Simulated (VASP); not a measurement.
Runs of VASP 6.6.1 on BN. Symmetry: F-43m, No. 216, cubic system. Conventional cell: a = 3.584 Å, b = 3.584 Å, c = 3.584 Å, α = 90.00°, β = 90.00°, γ = 90.00°. Around B (site symmetry -43m) lie 4 N at 1.55 Å. Around N (site symmetry -43m) lie 4 B at 1.55 Å. 

| task | cell | gap on the mesh (eV) | pressure (GPa) |
| --- | --- | --- | --- |
| single point | a relaxed cell with its volume scaled by 0.97 | (b) | 12.9 |
| single point | F-43m, 5.75 Å³/atom | 4.37 | -0.1 |
| single point | a relaxed cell with its volume scaled by 0.94 | 4.44 | (a) |
| relaxation of cell and atoms | relaxed | 4.37 | 0.0 |
| single point | a relaxed cell with its volume scaled by 1.09 | 4.27 | -29.7 |

Alike in all rows: level LDA; potentials or basis VASP PAW LDA potentials, release 64 (B, N); no spin polarisation; k mesh 14 × 14 × 14; cutoff (eV) 520; smearing gaussian 0.02 eV.

Problem. Estimate the missing entries.

Solution. (a) 27.8; (b) 4.41.

Caveats: so large a pressure means that the cell lies far from this level's equilibrium, or that cutoff or potentials fall short (some runs); the pressure on the cell as given is tens of GPa (some runs).

A k mesh can miss the band edges.

Wall times with 2 atoms in the input: LDA single point (4 runs), 9.8 to 13 s each; LDA cell relaxation, 20 s. They ran on one MPI rank of AMD EPYC 7R13 (Zen 3). Launch command: `mpirun -np 1 vasp_std > vasp.out`. Each time covers all that its run computed. The hosts were shared with other jobs, which can slow a run.
